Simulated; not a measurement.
**How far is PAW off for InTe?**

```xyz
2
Lattice="3.6100 0.0000 0.0000 0.0000 3.6100 0.0000 0.0000 0.0000 3.6100" Properties=species:S:1:pos:R:3 pbc="T T T"
In    0.0000    0.0000    0.0000
Te    1.8050    1.8050    1.8050
```

Atoms are numbered in the order listed.

The geometry is COD entry 1537671, unchecked; take it as a test cell.

All numbers are computed: DFT, PBE, PAW with the program's default frozen-core files, fully relativistic files with spin-orbit coupling; DFT, PBE, all-electron LAPW, Dirac equation with spin-orbit coupling.

For PAW: a Γ-centred 10×10×10 k mesh, Fermi–Dirac smearing of 0.05 eV, cutoff 420 eV, no spin polarisation. LAPW targets a basis error of 1 meV/atom. The runs share mesh, smearing and spin set-up. Plane-wave (PAW) pressures include the program's estimate of the Pulay term.

Stress and pressure are positive in compression.

Levels count from the Fermi level.

```tsv
quantity	PAW	LAPW
pressure (GPa)	14.16	14.17
highest filled level at M (eV)	-4.450	-4.451
lowest empty level at M (eV)	0.619	0.619
highest filled level at Γ (eV)	-1.468	-1.468
lowest empty level at Γ (eV)	3.848	3.846
highest filled level at X (eV)	-0.335	-0.334
lowest empty level at X (eV)	0.410	0.410
```

PAW's pressure differs from the LAPW value by about 0.01 GPa or less.

Timing: of two timed runs behind this (inputs of 2 atoms), the shorter took 31 s of wall time and the longer 2.7 min, on one thread of Intel Xeon Platinum 8375C (Ice Lake). Launch command: `dft run input.yaml --threads 1 --pin off --max-ram 2048MiB --backend cpu --events-out ev --progress --plain --runs-dir out`. The hosts were shared, and the program was a development build.
